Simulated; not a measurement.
**SCF log, Li$_{2}$MnSiO$_{4}$**

The cell (16 atoms) is Li$_{2}$MnSiO$_{4}$ as a measured crystal structure (space group Pmn2_1). Source: COD entry 2236685; the sample's temperature and pressure aren't taken into account, and it need not be the stable phase.

These are results of an electronic-structure code, DFT, r2SCAN, PAW, plane waves, scalar-relativistic, not measurements.

The input:

```yaml
crystal:
  lattice:
    - [6.3133, 0.0, 0.0]
    - [0.0, 5.3677, 0.0]
    - [0.0, 0.0, 4.9685]
  atoms:
    - { symbol: Li, position: [0.7503, 0.8312, 0.995] }
    - { symbol: Li, position: [0.7497, 0.1688, 0.495] }
    - { symbol: Li, position: [0.2497, 0.8312, 0.995] }
    - { symbol: Li, position: [0.2503, 0.1688, 0.495] }
    - { symbol: Mn, position: [0.5, 0.33172, 0.9968], spin: 4.5 }
    - { symbol: Mn, position: [0.0, 0.66828, 0.4968], spin: 4.5 }
    - { symbol: Si, position: [0.0, 0.3209, 0.9851] }
    - { symbol: Si, position: [0.5, 0.6791, 0.4851] }
    - { symbol: O, position: [0.5, 0.6868, 0.1569] }
    - { symbol: O, position: [0.0, 0.3132, 0.6569] }
    - { symbol: O, position: [0.5, 0.3867, 0.5804] }
    - { symbol: O, position: [0.0, 0.6133, 0.0804] }
    - { symbol: O, position: [0.7887, 0.1799, 0.0979] }
    - { symbol: O, position: [0.7113, 0.8201, 0.5979] }
    - { symbol: O, position: [0.2113, 0.1799, 0.0979] }
    - { symbol: O, position: [0.2887, 0.8201, 0.5979] }
magnetization:
  spin_polarized: true
hamiltonian:
  xc: r2scan
  pseudopotentials: { kind: paw }
basis:
  ecutwfc: 500
kpoints:
  mp_grid: { grid: [2, 3, 3] }
scf:
  occupations: { method: fermi_dirac, width: 0.02 }
  lower_state_search: "off"
  algorithm: density_mixing
  max_iter: 100
  mixing: { algorithm: anderson, ndim: 1, beta: 0.3, preconditioner: none }
output:
  forces: true
  stress: true
```

Command:
```sh
dft run input.yaml --threads 2 --pin off --max-ram 5120MiB --backend cpu --events-out ev --progress --plain --runs-dir out
```

What the program printed (shortened):

```
Pseudopotentials: kind: paw
Pseudopotential: Li, paw, valence charge 3, recommended cutoff 500 eV (meta_gga), Li.paw
Pseudopotential: Mn, paw, valence charge 15, recommended cutoff 500 eV (meta_gga), Mn.paw
Pseudopotential: Si, paw, valence charge 4, recommended cutoff 500 eV (meta_gga), Si.paw
Pseudopotential: O, paw, valence charge 6, recommended cutoff 500 eV (meta_gga), O.paw
Functional definition: r2SCAN
Crystal: 16 atoms, lattice volume = 168.372 Å³
Basis set: ecut = 500 eV, 4279 PW (Γ), exchange–correlation on 192×160×160 points (64 copies of the dense FFT grid, shifted against one another)
Bands: 70, of which v1, the nominal top of the filled ones, is band 49 counted from 1 (48 counted from 0)
Symmetry: 4 space group operations
Space group: Pmn21 (ITA 31), of the structure as read, at distance tolerance 5.5e-5 Å
Magnetic group: BNS 31.123 (UNI 221), of the structure as read, at distance tolerance 5.5e-5 Å
k-points: 8 of 18 (time reversal used)
Non-local potential: Li, projectors of the file, l = 0: 3, l = 1: 2, l = 2: 1
Non-local potential: Mn, projectors of the file, l = 0: 3, l = 1: 2, l = 2: 3, l = 3: 1
Non-local potential: Si, projectors of the file, l = 0: 2, l = 1: 2, l = 2: 2
Non-local potential: O, projectors of the file, l = 0: 2, l = 1: 2, l = 2: 1
PAW frozen core: Mn, regenerated for the run's functional (the file was generated under x = pbe(κ = 0.804, μ = 0.2195149727645171), c = pbe(β = 0.06672455060314922))
PAW frozen core: Si, regenerated for the run's functional (the file was generated under x = pbe(κ = 0.804, μ = 0.2195149727645171), c = pbe(β = 0.06672455060314922))
PAW frozen core: O, regenerated for the run's functional (the file was generated under x = pbe(κ = 0.804, μ = 0.2195149727645171), c = pbe(β = 0.06672455060314922))
Initial density: superposition of atomic densities (chi_scale 0.1, normalization cell, long waves kept (reshape's long-wave potential 0.07 eV rms))
Starting moments: Σ|m| = 9 μB on 2 of 16 sites
Initial wavefunctions: pseudopotential atomic-orbital guess
Functional: x = r2scan, c = r2scan; τ floored in thin density (d = 2e-4 eV/Å³)
SCF iter   1: F=-14372.311527 eV  HF=-14487.905827 eV  |F-HF|=1.16e2  |Δ(HF+E_count)|=         —  Δρ=1.70e-1 (↑1.01e-1 ↓1.70e-1)  dr2=1.28e2  dr2_τ=3.97e-1  dr2_m=2.72e0  M=8.485 μB ∫|m|=8.485 μB  β_m=0.30  ethr=3.10e-3  ⟨swp⟩=5.9  Hψ=4517  notcnv=0  defer=23
SCF iter   2: F=-14447.842332 eV  HF=-14482.956635 eV  |F-HF|=3.51e1  |Δ(HF+E_count)|=    4.95e0  Δρ=8.80e-2 (↑8.80e-2 ↓6.22e-2)  dr2=3.82e1  dr2_τ=3.90e-1  dr2_m=5.99e-1  M=9.889 μB ∫|m|=9.895 μB  β_m=0.30  ethr=3.10e-3  ⟨swp⟩=4.6  Hψ=2963  notcnv=0  defer=188
SCF iter   3: F=-14474.803250 eV  HF=-14474.976581 eV  |F-HF|=1.73e-1  |Δ(HF+E_count)|=    7.98e0  Δρ=3.70e-2 (↑3.70e-2 ↓1.84e-2)  dr2=1.79e0  dr2_τ=1.10e-1  dr2_m=6.96e-1  M=10.000 μB ∫|m|=10.011 μB  β_m=1.20  ethr=3.10e-3  ⟨swp⟩=4.0  Hψ=2900  notcnv=0  defer=196
Mixer restart at iter 3: flushing history
spin-set hold released at iteration 3 (the charge has settled, or the pull on large starting moments outlasts its swing): the magnetisation degrees of freedom join the quasi-Newton model from the next iteration; the mixer history was flushed
SCF iter   4: F=-14475.253010 eV  HF=-14474.707408 eV  |F-HF|=5.46e-1  |Δ(HF+E_count)|=   2.69e-1  Δρ=1.41e-2 (↑1.13e-2 ↓1.41e-2)  dr2=5.05e-1  dr2_τ=1.46e-2  dr2_m=5.89e-2  M=10.000 μB ∫|m|=10.030 μB  β_m=1.20  ethr=1.83e-3  ⟨swp⟩=2.3  Hψ=2223  notcnv=0  defer=195
SCF iter   5: F=-14475.290375 eV  HF=-14475.141101 eV  |F-HF|=1.49e-1  |Δ(HF+E_count)|=   4.34e-1  Δρ=8.07e-3 (↑8.07e-3 ↓7.71e-3)  dr2=2.29e-1  dr2_τ=5.03e-3  dr2_m=1.38e-3  M=10.000 μB ∫|m|=10.031 μB  β_m=1.20  ethr=5.16e-4  ⟨swp⟩=2.0  Hψ=1976  notcnv=0  defer=195
[... 17 iterations left out ...]
SCF iter  23: F=-14475.314664 eV  HF=-14475.314661 eV  |F-HF|=2.40e-6  |Δ(HF+E_count)|=   2.22e-6  Δρ=1.65e-5 (↑1.63e-5 ↓1.65e-5)  dr2=7.19e-7  dr2_τ=2.64e-8  dr2_m=2.64e-9  M=10.000 μB ∫|m|=10.028 μB  β_m=1.20  ethr=1.44e-9  ⟨swp⟩=1.5  Hψ=941  notcnv=0  defer=195
SCF iter  24: F=-14475.314664 eV  HF=-14475.314662 eV  |F-HF|=1.30e-6  |Δ(HF+E_count)|=   1.20e-6  Δρ=1.19e-5 (↑1.17e-5 ↓1.19e-5)  dr2=3.68e-7  dr2_τ=1.38e-8  dr2_m=1.48e-9  M=10.000 μB ∫|m|=10.028 μB  β_m=1.20  ethr=7.34e-10  ⟨swp⟩=1.5  Hψ=941  notcnv=0  defer=195
SCF iter  25: F=-14475.314664 eV  HF=-14475.314663 eV  |F-HF|=7.08e-7  |Δ(HF+E_count)|=   6.52e-7  Δρ=8.58e-6 (↑8.45e-6 ↓8.58e-6)  dr2=1.88e-7  dr2_τ=7.20e-9  dr2_m=8.35e-10  M=10.000 μB ∫|m|=10.028 μB  β_m=1.20  ethr=3.75e-10  ⟨swp⟩=1.5  Hψ=964  notcnv=0  defer=195
SCF iter  26: F=-14475.314664 eV  HF=-14475.314663 eV  |F-HF|=3.85e-7  |Δ(HF+E_count)|=   3.53e-7  Δρ=6.20e-6 (↑6.10e-6 ↓6.20e-6)  dr2=9.71e-8  dr2_τ=3.78e-9  dr2_m=4.95e-10  M=10.000 μB ∫|m|=10.028 μB  β_m=1.20  ethr=1.02e-10  ⟨swp⟩=3.8  Hψ=2774  notcnv=0
SCF iter  27: F=-14475.314664 eV  HF=-14475.314664 eV  |F-HF|=2.10e-7  |Δ(HF+E_count)|=   1.92e-7  Δρ=4.48e-6 (↑4.38e-6 ↓4.48e-6)  dr2=4.99e-8  dr2_τ=1.98e-9  dr2_m=2.56e-10  M=10.000 μB ∫|m|=10.028 μB  β_m=1.20  ethr=9.91e-11  ⟨swp⟩=3.5  Hψ=2671  notcnv=0
SCF iter  28: F=-14475.314664 eV  HF=-14475.314664 eV  |F-HF|=1.14e-7  |Δ(HF+E_count)|=   1.04e-7  Δρ=3.23e-6 (↑3.16e-6 ↓3.23e-6)  dr2=2.57e-8  dr2_τ=1.04e-9  dr2_m=1.46e-10  M=10.000 μB ∫|m|=10.028 μB  β_m=1.20  ethr=5.10e-11  ⟨swp⟩=3.3  Hψ=2519  notcnv=0
SCF iter  29: F=-14475.314664 eV  HF=-14475.314664 eV  |F-HF|=6.22e-8  |Δ(HF+E_count)|=   5.67e-8  Δρ=2.34e-6 (↑2.27e-6 ↓2.34e-6)  dr2=1.32e-8  dr2_τ=5.47e-10  dr2_m=8.10e-11  M=10.000 μB ∫|m|=10.028 μB  ethr=2.62e-11  ⟨swp⟩=3.0  Hψ=2496  notcnv=0
SCF 1 converged in 29 iterations: F = -14475.314664 eV  dr2 = 1.32e-8
  greatest PAW one-centre occupation: 1.006 electrons in one spin orbital (limit 2), on the Mn atom at site 5 (counted from 0), in its partial waves of l = 1
this state was not tested for a lower state beside it, because the mixer in use, unlike msr1, does not test its closes by its own steps (another_mixer; see scf.mixing.algorithm and scf.lower_state_search)
SCF converged after 29 iterations
Magnetization: 10.0000 μB (54.0000 up, 44.0000 down)
Absolute magnetization: 10.0280 μB (∫|ρ↑−ρ↓|, with the PAW one-centre terms)
Spin contamination: 0.0148 ħ² per cell (⟨S²⟩ above its minimum at these occupations)
Per-site moments (μB) at R_I (Å): [(0.0005, 0.7982), (0.0005, 0.7982), (0.0005, 0.7982), (0.0005, 0.7982), (4.0482, 0.8492), (4.0482, 0.8492), (0.0053, 0.6728), (0.0053, 0.6728), (0.0498, 0.6728), (0.0498, 0.6728), (0.0507, 0.6762), (0.0507, 0.6762), (0.0400, 0.6735), (0.0400, 0.6735), (0.0400, 0.6735), (0.0400, 0.6735)]
Free energy (F): -14475.314664 eV
Harris-Foulkes:  -14475.314664 eV  (|F-HF|=6.22e-8)
Internal energy: -14475.314664 eV  (E = F + TS)
E sigma→0 (E₀):  -14475.314664 eV
Fermi energy:    7.702670 eV
--- Per-component energies (eV) ---
  E_band       = -1176.901037
  E_kinetic    = 2209.077772
  E_local      = -8686.161029  (includes V_loc(G=0)·N_el)
  E_nonlocal   = 807.475279
  E_hartree    = 3384.102652
  E_xc         = -955.724859
  E_vxc        = -1336.307794  (∫ρ·V_xc dr)
  E_paw        = -5048.863781  (= ΣΔE_a)
  E_vpaw       = -1025.989548  (= ΣTr[D̂ρ^β])
  E_aug_tail   = 0.008027  (compensation charges beyond the density's cutoff)
  E_vtau       = 86.789768  (kinetic-family band-sum trace: ∫τ·v_τ [+ j·A + Jᵃ·Aᵃ] dr)
  E_ewald      = -6184.254245
  E_core_change = -0.974480  (= ΣΔE_core)
  E_smearing   = -0.000000  (= −TS)
  E_closure    = 0.000000  (closes the sum)
  Σ components = -14475.314664   (vs F -14475.314664, Δ=0.00e0)
--- Forces (eV/Å), atoms counted from 1 ---
  atom   1  Li     0.02303897    -0.00144026    -0.04326305
  atom   2  Li    -0.02303897     0.00144026    -0.04326305
  atom   3  Li    -0.02303897    -0.00144026    -0.04326305
  atom   4  Li     0.02303897     0.00144026    -0.04326305
  atom   5  Mn     0.00000000    -0.02774172    -0.03033569
  atom   6  Mn     0.00000000     0.02774172    -0.03033569
  atom   7  Si     0.00000000    -0.00052678     0.07553834
  atom   8  Si     0.00000000     0.00052678     0.07553834
  atom   9  O      0.00000000    -0.06800173    -0.25275775
  atom  10  O     -0.00000000     0.06800173    -0.25275775
  atom  11  O      0.00000000    -0.28988994     0.16698149
  atom  12  O      0.00000000     0.28988994     0.16698149
  atom  13  O     -0.28764682    -0.07168329     0.06354029
  atom  14  O      0.28764682     0.07168329     0.06354029
  atom  15  O      0.28764682    -0.07168329     0.06354029
  atom  16  O     -0.28764682     0.07168329     0.06354029
  max |Σ_I F_I| component: 3.83e-5 eV/Å
--- Stress (GPa, compression-positive) ---
       -0.546117       0.000000       0.000000
        0.000000      -0.139320       0.000000
        0.000000       0.000000      -0.165742
  P = ⅓ Tr σ = -0.2837 GPa (-2.837 kbar)
```

A semilocal functional without U tends to delocalise d and f electrons, and can give a metal where the real compound is an insulator. Gaps of semilocal functionals run low against measured ones. Only one magnetic start was run, with no search, so the state need not be the lowest.

The run took 71 s on 2 threads of Arm Neoverse V1, with other jobs on the host, peak memory 0.77 GiB.
